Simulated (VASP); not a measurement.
Crystal: TaN.

```
Ta N
1.0
     0.00000    2.17900    2.17900
     2.17900    0.00000    2.17900
     2.17900    2.17900    0.00000
Ta N
1 1
Direct
  0.50000 0.50000 0.50000
  0.00000 0.00000 0.00000
```

Base run:

```yaml
Program: VASP 6.6.1
Functional: PBE
Potentials_or_basis: VASP PAW PBE potentials, release 64 (Ta_pv, N)
Cutoff: 520 eV
k_mesh: 7 × 7 × 7
Occupations: gaussian, width 0.05 eV
Spin: collinear spin, ferromagnetic start
Starting_moments: "[0.5, 0.0] μB"
```

Its results: pressure 15.3 GPa.

Task: The run is repeated on the same cell with these changes: fixed moment from none to 3 μB. What comes out?

Result: Pressure 71.5 GPa; site moments Ta +1.68; N +0.56 μB.

Caveats: so large a pressure means that the cell lies far from this level's equilibrium, or that cutoff or potentials fall short (some runs); the moment is held away from its start (some runs); the pressure on the cell as given is tens of GPa (some runs); the total moment is fixed, so each spin has its own Fermi level (some runs).

Of two timed runs behind this (PBE single point; inputs of 2 atoms), the shorter took 17 s of wall time and the longer 18 s, on one MPI rank of Intel Xeon Platinum 8375C (Ice Lake). Launch command: `mpirun -np 1 vasp_std > vasp.out`. The hosts were shared with other jobs.
